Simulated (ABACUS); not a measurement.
The system is SiO2.

```xyz
9
Lattice="3.9756 2.2953 2.6165 -3.9756 2.2953 2.6165 0.0000 -4.5906 2.6165" Properties=species:S:1:pos:R:3 pbc="T T T"
Si   -0.8574   -1.4851    3.9248
Si   -0.8574    1.4851    3.9248
Si    1.7148    0.0000    3.9248
O    -1.3237    2.2953    2.6165
O     2.6496   -0.0013    2.6165
O    -1.3259   -2.2940    2.6165
O     0.7574    1.3118    3.9248
O     0.7574   -1.3118    3.9248
O    -1.5148    0.0000    3.9248
```

The cell comes from a database or a generator and needn't be the stable form of this composition.

| Quantity | Value |
| --- | --- |
| Program | ABACUS 3.10.1 |
| Task | relaxation of cell and atoms |
| Functional | LDA |
| Potentials or basis | SG15 ONCV 1.2 PBE |
| Cutoff | 1361 eV |
| Density cutoff | 5442 eV |
| Basis | DZP LCAO (the cutoffs set its grid) |
| k mesh | 4 × 4 × 4 |
| Occupations | fermi-dirac, width 0.05 eV |
| Spin | no spin polarisation |

At the start: pressure 9.2 GPa; volume 15.92 Å³/atom.

Q: Where does the relaxation end?

A: Over 26 steps the energy falls by 35.6 meV/atom and the volume is 16.29 Å³/atom (+2.3 %); space group R32 (No. 155, to 0.05 Å).

The path:
```tsv
step	energy change (eV)	largest force (eV/Å)	pressure (GPa)	volume (Å³)
1	0.0000	1.2960	9.25	143.26
2	0.3417	1.3241	-11.45	163.92
3	-0.2940	0.1316	-0.67	151.14
4	-0.2940	0.1316	-0.67	151.14
5	-0.3014	0.1347	-0.55	150.44
6	-0.3031	0.1500	-0.45	149.86
7	-0.3066	0.0978	-0.08	149.18
8	-0.3068	0.1791	0.04	148.97
9	-0.3090	0.1461	0.12	148.71
10	-0.3137	0.0788	0.36	147.93
11	-0.3154	0.0326	-0.22	148.32
12	-0.3154	0.0237	-0.33	148.40
13	-0.3166	0.0325	-0.34	148.20
14	-0.3177	0.0633	-0.34	147.89
15	-0.3186	0.0914	0.06	147.23
16	-0.3186	0.0709	0.01	147.32
17	-0.3194	0.0447	0.16	146.87
18	-0.3196	0.0416	0.25	146.62
19	-0.3200	0.0265	-0.14	146.72
20	-0.3200	0.0219	-0.04	146.70
21	-0.3200	0.0136	-0.04	146.66
22	-0.3201	0.0316	-0.05	146.62
23	-0.3201	0.0306	-0.04	146.61
24	-0.3201	0.0278	-0.04	146.58
25	-0.3201	0.0211	-0.03	146.58
26	-0.3201	0.0096	-0.02	146.57
```

Final structure:
```xyz
9
Lattice="3.9888 2.3029 2.6593 -3.9888 2.3029 2.6593 0.0000 -4.6059 2.6593" Properties=species:S:1:pos:R:3 pbc="T T T"
Si   -0.8659   -1.4998    3.9890
Si   -0.8659    1.4998    3.9890
Si    1.7318    0.0000    3.9890
O    -1.4098    2.3029    2.6593
O     2.6993    0.0694    2.6593
O    -1.2895   -2.3723    2.6593
O     0.7897    1.3678    3.9890
O     0.7897   -1.3678    3.9890
O    -1.5794    0.0000    3.9890
```

Caveat: the atomic orbitals were generated for these runs and aren't a published set; the potentials were made for another functional, which shifts forces and pressure; the basis of atomic orbitals isn't converged, which shifts pressures, moduli and gaps.

The LDA cell relaxation behind this (9 atoms in its input) needed 1.9 min (wall time) on 4 MPI ranks of Intel Xeon Platinum 8488C (Sapphire Rapids). Launch command: `OMP_NUM_THREADS=1 mpirun -np 4 abacus > log`. The host was shared with other jobs, which can slow a run.
